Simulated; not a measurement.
# SnGeN₂: ab initio molecular dynamics

All numbers below come from an electronic-structure code, DFT PBE, scalar-relativistic, plane waves, PAW. Cutoff 420 eV, shifted (0.5, 0.5, 0.5 steps) 2×2×2 k-points, Fermi–Dirac smearing of 0.039 eV. The mesh is coarse. No spin polarisation.

16 atoms, starting at 1.01 times the perfect crystal's volume (space group Ima2, the cell as given, not relaxed at this level); Nosé–Hoover thermostat at 450 K, fixed cell; 30 steps of 8 fs. The run is short and not equilibrated. The time step is too long for these atoms, so the motion is inaccurate.

First frame:

```xyz
16
Lattice="0.0000 0.0000 -5.1667 5.7222 0.0000 0.0000 0.0000 -7.8297 0.0000" Properties=species:S:1:pos:R:3 pbc="T T T"
Sn    4.2916   -6.9021   -1.5549
Sn    1.4305   -2.9873   -4.1382
Sn    4.2916   -4.8424   -4.1382
Sn    1.4305   -0.9276   -1.5549
Ge    4.2916   -2.8815   -1.2799
Ge    1.4305   -6.7964   -3.8633
Ge    4.2916   -1.0333   -3.8633
Ge    1.4305   -4.9482   -1.2799
N     4.2916   -2.7731   -3.1257
N     1.4305   -6.6880   -0.5423
N     4.2916   -1.1418   -0.5423
N     1.4305   -5.0566   -3.1257
N     0.0000   -3.9149   -0.4980
N     2.8611    0.0000   -3.0813
N     2.8611   -3.9149   -0.4980
N     0.0000    0.0000   -3.0813
```

* Mean temperature over the second half: 319 K
* Mean pressure over the second half (kinetic part included): 0.5 GPa
* Mean potential energy above the perfect crystal (as given, at volume ratio 1; besides heat the difference comes from the crystal's own forces of up to 0.12 eV/Å; its own run had another smearing, without effect beside its gap): 48 meV/atom
* Drift of the conserved energy over the run: 5.4 meV/atom
* Mean-square drift of Ge from first to last step (mean shift of all atoms removed): 0.00 Å²
* Mean-square drift of N from first to last step (mean shift of all atoms removed): 0.01 Å²
* Mean-square drift of Sn from first to last step (mean shift of all atoms removed): 0.01 Å²

Pair distribution functions g(r), second half of the run, up to half the cell's height:

```
r (Å) Ge-N  N-Sn
 1.65   0.0   0.0
 1.75   1.5   0.0
 1.85  11.9   0.0
 1.95  10.9   0.0
 2.05   1.3   0.2
 2.15   0.0   1.4
 2.25   0.0   4.8
 2.35   0.0   4.7
 2.45   0.0   1.9
```

Along the run (potential energy from its first value; pressure with the kinetic part):

```tsv
t (fs)	T (K)	ΔE_pot (meV/atom)	P (GPa)
0.0	450	0.0	-0.7
8.0	270	28.4	0.1
16.0	225	32.4	0.1
24.0	296	22.0	-0.6
32.0	227	33.2	-0.8
40.0	205	35.9	-1.1
48.0	176	39.5	-1.2
56.0	136	48.2	-0.7
64.0	248	31.2	-0.7
72.0	201	41.3	-0.2
80.0	193	43.0	-0.5
88.0	253	36.7	-1.2
96.0	213	45.3	-1.4
104.0	257	41.5	-1.5
112.0	342	30.3	-1.3
120.0	246	47.3	0.1
128.0	292	41.1	0.2
136.0	367	32.7	-0.2
144.0	316	42.9	-0.1
152.0	369	35.9	-0.4
160.0	317	43.6	-0.1
168.0	268	55.5	0.9
176.0	453	25.2	0.7
184.0	279	53.8	1.5
192.0	162	70.3	1.9
200.0	322	48.0	1.3
208.0	337	47.8	0.8
216.0	259	62.9	0.6
224.0	303	55.5	0.1
232.0	322	58.5	0.3
240.0	490	36.4	0.0
```

Cost: 1 run of about 1.9 core-minutes (earlier runs that led there not counted), on AMD EPYC 9R45 (Zen 5) (shared hosts).